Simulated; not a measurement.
# GeAs: one contact scaled

How do energy and force answer when the Ge1–As2 bond of GeAs is squeezed or stretched? The runs shown use LAPW. Companion runs by PAW are cited. Its runs: the reference run (LAPW); shortest bond scaled by 0.94 (LAPW); shortest bond scaled by 0.88 (LAPW); shortest bond scaled by 0.7 (LAPW).

Program: an electronic-structure code. Level of theory: DFT, PBE, all-electron LAPW, scalar-relativistic. These are calculated values, not measurements.

2 further runs of the same task are left out: 2 that didn't finish.

**1. Starting point**

It takes space group I4mm (No. 107, tetragonal). Conventional cell: a = 3.715 Å, b = 3.715 Å, c = 5.832 Å, α = 90.00°, β = 90.00°, γ = 90.00°. Around Ge (site symmetry 4mm) lie 5 As at 2.41 to 2.67 Å. Around As (site symmetry 4mm) lie 5 Ge at 2.41 to 2.67 Å.

Coordinates:

```cif
data_structure
_symmetry_space_group_name_H-M 'I4mm'
_symmetry_Int_Tables_number 107
_cell_length_a 3.7150
_cell_length_b 3.7150
_cell_length_c 5.8320
_cell_angle_alpha 90.000
_cell_angle_beta 90.000
_cell_angle_gamma 90.000
_cell_volume 80.49
loop_
_atom_site_label
_atom_site_type_symbol
_atom_site_symmetry_multiplicity
_atom_site_Wyckoff_symbol
_atom_site_fract_x
_atom_site_fract_y
_atom_site_fract_z
_atom_site_occupancy
Ge1 Ge 2 a 0.00000 0.00000 0.00000 1
As1 As 2 a 0.00000 0.00000 0.41400 1
```

The file gives the conventional cell by its symmetry; the runs use the cell typed in the input.

Atoms are numbered in the order of the input: Ge1, As2.

**2. The bond as given, LAPW**

The input, input.yaml:

```yaml
crystal:
  lattice:
    - [-1.8575, 1.8575, 2.916]
    - [1.8575, -1.8575, 2.916]
    - [1.8575, 1.8575, -2.916]
  atoms:
    - { symbol: Ge, position: [0.0, 0.0, 0.0] }
    - { symbol: As, position: [0.414, 0.414, 0.0] }
kpoints:
  mp_grid: { grid: [11, 11, 11] }
scf:
  occupations: { method: fermi_dirac, width: 0.05 }
hamiltonian:
  xc: pbe
  pseudopotentials: { kind: all_electron, lapw: { basis_error: 0.001 } }
output:
  forces: true
  stress: true
  eigenvalues: true
  populations: true
```

The run is started by

```sh
dft run input.yaml --threads 1 --pin off --max-ram 2048MiB --backend cpu --events-out ev --progress --plain --runs-dir out
```

The log of the run, cut to the lines that bear on the results:

```text
Ge: projections on atomic orbitals take those of the free atom 1s2 2s2 2p6 3s2 3p6 3d10 4s2 4p2, of charge +0.00 (hamiltonian.pseudopotentials.projection_atoms)
As: projections on atomic orbitals take those of the free atom 1s2 2s2 2p6 3s2 3p6 3d10 4s2 4p3, of charge +0.00 (hamiltonian.pseudopotentials.projection_atoms)
LAPW: plane waves up to 9.228 Å⁻¹, error target 1.0e-3 eV per atom; small_component_spin mean_spin; Ge in spheres of 1.213 Å, 22 of its electrons in bands, Dirac shells []; As in spheres of 1.202 Å, 23 of its electrons in bands, Dirac shells []
[...]
Pseudopotentials: kind: all_electron
Pseudopotential: Ge, LAPW, valence charge 22, Koelling and Harmon's equation, gaussian nucleus
Pseudopotential: As, LAPW, valence charge 23, Koelling and Harmon's equation, gaussian nucleus
Functional definition: PBE
[...]
Crystal: 2 atoms, lattice volume = 40.244 Å³
Basis set: ecut = 324.4357685744336 eV, 549 PW (Γ), exchange–correlation at level 2
Bands: 27, of which v1, the nominal top of the filled ones, is band 23 counted from 1 (22 counted from 0)
Symmetry: 8 space group operations
Space group: I4mm (ITA 107), of the structure as read, at distance tolerance 3.4e-5 Å
k-points: 126 of 1331 (time reversal used)
[...]
SCF iter   1: F=—  HF=-118640.119148 eV  |F-HF|=—  |Δ(HF+E_count)|=         —  Δρ=2.14e-2  dr2=1.78e-1  ethr=3.94e-4  ⟨swp⟩=2.8  Hψ=21099  notcnv=0
[...]
the basis was enlarged: its passes take 58.7 KiB over the memory plan, 1 of 1 planned eigensolver slots
[...]
SCF iter   9: F=-118640.093224 eV  HF=-118640.093224 eV  |F-HF|=5.82e-11  |Δ(HF+E_count)|=   7.00e-8  Δρ=1.53e-5  dr2=1.00e-7  ethr=1.90e-9  ⟨swp⟩=3.0  Hψ=9908  notcnv=0
[...]
SCF converged after 9 iterations
Free energy (F): -118640.093224 eV
[...]
E sigma→0 (E₀):  -118640.091658 eV
Entropy (-TS):   -0.003131 eV (-1.566 meV/atom)
Fermi energy:    11.812999 eV
[...]
--- Forces (eV/Å), atoms counted from 1 ---
  atom   1  Ge    -0.00000000    -0.00000000    -0.69022103
  atom   2  As     0.00000000     0.00000000     0.69022255
[...]
--- Stress (GPa, compression-positive) ---
        1.123363       0.000000      -0.000000
        0.000000       1.123363      -0.000000
       -0.000000      -0.000000       8.623715
  P = ⅓ Tr σ = 3.6235 GPa (36.235 kbar)
--- Band table (eV; the first three rows and the last of 126) ---
[...]
--- Löwdin populations: 2 sites ---
  site symbol       q [e]
     0     Ge     31.9555
     1     As     32.9868
  spilling = 0.000888 (of n_electrons = 65.000000)
```

It took 72 s on 1 thread of Arm Neoverse V1, shared host; peak memory 0.5 GiB.

In short: pressure 3.62 GPa; no gap; largest force 0.690 eV/Å.

**3. Shortest bond scaled by 0.94, LAPW**

input.yaml, as its differences from that of step 2:

```diff
@@ -6,4 +6,4 @@
   atoms:
-    - { symbol: Ge, position: [0.0, 0.0, 0.0] }
-    - { symbol: As, position: [0.414, 0.414, 0.0] }
+    - { symbol: Ge, position: [0.01242, 0.01242, 0.0] }
+    - { symbol: As, position: [0.40158, 0.40158, 0.0] }
 kpoints:
```

The run is started by

```sh
dft run input.yaml --threads 1 --pin off --max-ram 2048MiB --backend cpu --events-out ev --progress --plain --runs-dir out
```

The log of the run, cut to the lines that bear on the results:

```text
Ge: projections on atomic orbitals take those of the free atom 1s2 2s2 2p6 3s2 3p6 3d10 4s2 4p2, of charge +0.00 (hamiltonian.pseudopotentials.projection_atoms)
As: projections on atomic orbitals take those of the free atom 1s2 2s2 2p6 3s2 3p6 3d10 4s2 4p3, of charge +0.00 (hamiltonian.pseudopotentials.projection_atoms)
LAPW: plane waves up to 9.978 Å⁻¹, error target 1.0e-3 eV per atom; small_component_spin mean_spin; Ge in spheres of 1.139 Å, 22 of its electrons in bands, Dirac shells []; As in spheres of 1.131 Å, 23 of its electrons in bands, Dirac shells []
[...]
[... 4 set-up lines as earlier in the session ...]
[...]
Crystal: 2 atoms, lattice volume = 40.244 Å³
[...]
SCF iter   9: F=-118639.869061 eV  HF=-118639.869061 eV  |F-HF|=1.01e-8  |Δ(HF+E_count)|=   1.71e-8  Δρ=1.36e-5  dr2=8.52e-8  ethr=1.62e-9  ⟨swp⟩=3.0  Hψ=9858  notcnv=0
[...]
SCF converged after 9 iterations
Free energy (F): -118639.869061 eV
[...]
E sigma→0 (E₀):  -118639.867279 eV
Entropy (-TS):   -0.003564 eV (-1.782 meV/atom)
Fermi energy:    11.846378 eV
[...]
--- Forces (eV/Å), atoms counted from 1 ---
  atom   1  Ge    -0.00000000     0.00000000    -2.54956561
  atom   2  As     0.00000000    -0.00000000     2.54957619
[...]
--- Stress (GPa, compression-positive) ---
        0.171462      -0.000000      -0.000000
       -0.000000       0.171462      -0.000000
       -0.000000      -0.000000      20.659986
  P = ⅓ Tr σ = 7.0010 GPa (70.010 kbar)
--- Band table (eV; the first three rows and the last of 126) ---
[...]
--- Löwdin populations: 2 sites ---
  site symbol       q [e]
     0     Ge     31.9590
     1     As     32.9788
  spilling = 0.000957 (of n_electrons = 65.000000)
```

It took 82 s on 1 thread of Arm Neoverse V1, shared host; peak memory 0.55 GiB.

This run gives: pressure 7.00 GPa; no gap; largest force 2.550 eV/Å.

**4. Shortest bond scaled by 0.88, LAPW**

input.yaml, as its differences from that of step 3:

```diff
@@ -6,4 +6,4 @@
   atoms:
-    - { symbol: Ge, position: [0.01242, 0.01242, 0.0] }
-    - { symbol: As, position: [0.40158, 0.40158, 0.0] }
+    - { symbol: Ge, position: [0.02484, 0.02484, 0.0] }
+    - { symbol: As, position: [0.38916, 0.38916, 0.0] }
 kpoints:
```

The run is started by

```sh
dft run input.yaml --threads 1 --pin off --max-ram 2048MiB --backend cpu --events-out ev --progress --plain --runs-dir out
```

The log of the run, cut to the lines that bear on the results:

```text
Ge: projections on atomic orbitals take those of the free atom 1s2 2s2 2p6 3s2 3p6 3d10 4s2 4p2, of charge +0.00 (hamiltonian.pseudopotentials.projection_atoms)
As: projections on atomic orbitals take those of the free atom 1s2 2s2 2p6 3s2 3p6 3d10 4s2 4p3, of charge +0.00 (hamiltonian.pseudopotentials.projection_atoms)
LAPW: plane waves up to 10.825 Å⁻¹, error target 1.0e-3 eV per atom; small_component_spin mean_spin; Ge in spheres of 1.065 Å, 22 of its electrons in bands, Dirac shells []; As in spheres of 1.060 Å, 23 of its electrons in bands, Dirac shells []
[...]
[... 4 set-up lines as earlier in the session ...]
[...]
Crystal: 2 atoms, lattice volume = 40.244 Å³
[...]
SCF iter   9: F=-118639.309033 eV  HF=-118639.309033 eV  |F-HF|=7.10e-9  |Δ(HF+E_count)|=   8.25e-8  Δρ=9.04e-6  dr2=4.78e-8  ethr=1.79e-9  ⟨swp⟩=3.0  Hψ=9815  notcnv=0
[...]
SCF converged after 9 iterations
Free energy (F): -118639.309033 eV
[...]
E sigma→0 (E₀):  -118639.305530 eV
Entropy (-TS):   -0.007008 eV (-3.504 meV/atom)
Fermi energy:    11.814225 eV
[...]
--- Forces (eV/Å), atoms counted from 1 ---
  atom   1  Ge    -0.00000000     0.00000000    -5.33226828
  atom   2  As     0.00000000    -0.00000000     5.33227790
[...]
--- Stress (GPa, compression-positive) ---
       -0.498386       0.000000      -0.000000
        0.000000      -0.498386       0.000000
       -0.000000       0.000000      40.420833
  P = ⅓ Tr σ = 13.1414 GPa (131.414 kbar)
--- Band table (eV; the first three rows and the last of 126) ---
[...]
--- Löwdin populations: 2 sites ---
  site symbol       q [e]
     0     Ge     31.9566
     1     As     32.9734
  spilling = 0.001078 (of n_electrons = 65.000000)
```

Run time: 1.8 min. Hardware: 1 thread of Arm Neoverse V1, shared host; peak memory 0.62 GiB.

This run gives: pressure 13.14 GPa; no gap; largest force 5.332 eV/Å.

**5. Shortest bond scaled by 0.7, LAPW**

input.yaml, as its differences from that of step 4:

```diff
@@ -6,4 +6,4 @@
   atoms:
-    - { symbol: Ge, position: [0.02484, 0.02484, 0.0] }
-    - { symbol: As, position: [0.38916, 0.38916, 0.0] }
+    - { symbol: Ge, position: [0.0621, 0.0621, 0.0] }
+    - { symbol: As, position: [0.3519, 0.3519, 0.0] }
 kpoints:
```

The run is started by

```sh
dft run input.yaml --threads 1 --pin off --max-ram 2048MiB --backend cpu --events-out ev --progress --plain --runs-dir out
```

The log of the run, cut to the lines that bear on the results:

```text
Ge: projections on atomic orbitals take those of the free atom 1s2 2s2 2p6 3s2 3p6 3d10 4s2 4p2, of charge +0.00 (hamiltonian.pseudopotentials.projection_atoms)
As: projections on atomic orbitals take those of the free atom 1s2 2s2 2p6 3s2 3p6 3d10 4s2 4p3, of charge +0.00 (hamiltonian.pseudopotentials.projection_atoms)
LAPW: plane waves up to 14.191 Å⁻¹, error target 1.0e-3 eV per atom; small_component_spin mean_spin; Ge in spheres of 0.845 Å, 22 of its electrons in bands, Dirac shells []; As in spheres of 0.845 Å, 23 of its electrons in bands, Dirac shells []
[...]
[... 4 set-up lines as earlier in the session ...]
[...]
Crystal: 2 atoms, lattice volume = 40.244 Å³
[...]
SCF iter  10: F=-118633.145583 eV  HF=-118633.145583 eV  |F-HF|=5.84e-9  |Δ(HF+E_count)|=   1.77e-7  Δρ=7.88e-6  dr2=2.32e-8  ethr=1.02e-9  ⟨swp⟩=3.0  Hψ=9786  notcnv=0
[...]
SCF converged after 10 iterations
Free energy (F): -118633.145583 eV
[...]
E sigma→0 (E₀):  -118633.142084 eV
Entropy (-TS):   -0.006999 eV (-3.499 meV/atom)
Fermi energy:    11.301438 eV
[...]
--- Forces (eV/Å), atoms counted from 1 ---
  atom   1  Ge     0.00000000     0.00000000   -28.99714357
  atom   2  As    -0.00000000     0.00000000    28.99714582
[...]
--- Stress (GPa, compression-positive) ---
        0.699947      -0.000000      -0.000000
       -0.000000       0.699947      -0.000000
       -0.000000      -0.000000     196.328341
  P = ⅓ Tr σ = 65.9094 GPa (659.094 kbar)
--- Band table (eV; the first three rows and the last of 126) ---
[...]
--- Löwdin populations: 2 sites ---
  site symbol       q [e]
     0     Ge     31.9385
     1     As     32.9572
  spilling = 0.001605 (of n_electrons = 65.000000)
```

Wall time 4.9 min (1 thread of Arm Neoverse V1, shared host); peak memory 1.1 GiB.

Read from it: pressure 65.91 GPa; no gap; largest force 28.997 eV/Å.

**6. Side by side**

Rows by PAW come from runs of the same series that aren't printed here.

Force along the bond: half the difference of the two atoms' forces, positive where it pushes them apart.

| method | length (Å) | F from the given length (eV/cell) | force along the bond (eV/Å) | pressure (GPa) | largest force (eV/Å) |
| --- | --- | --- | --- | --- | --- |
| LAPW | 1.690 | 6.948 | 28.997 | 65.91 | 28.997 |
| LAPW | 2.125 | 0.784 | 5.332 | 13.14 | 5.332 |
| LAPW | 2.270 | 0.224 | 2.550 | 7.00 | 2.550 |
| LAPW | 2.414 | 0.000 | 0.690 | 3.62 | 0.690 |
| PAW | 1.400 | 22.228 | 87.781 | 168.53 | 87.781 |
| PAW | 1.690 | 6.945 | 28.824 | 65.54 | 28.824 |
| PAW | 2.125 | 0.786 | 5.346 | 13.17 | 5.346 |
| PAW | 2.270 | 0.224 | 2.554 | 7.00 | 2.554 |
| PAW | 2.414 | 0.000 | 0.692 | 3.61 | 0.692 |
| PAW (partial_waves polarizable) | 1.400 | – | 87.264 | 167.57 | 87.264 |

**7. Results**

```
                                               quantity       value
force along the bond, positive apart, at 1.690 Å (LAPW)  29.00 eV/Å
 force along the bond, positive apart, at 1.690 Å (PAW)  28.82 eV/Å
```

At 1.69 Å the force along the bond is 29.00 eV/Å by LAPW, and the energy stands 6.95 eV over the given length. With two atoms in the cell whole sublattices move, so the other contacts between the two sublattices change too; at scales over 1 some of them become the shortest. PAW's force differs from LAPW's by at most 173 meV/Å, at 1.69 Å.
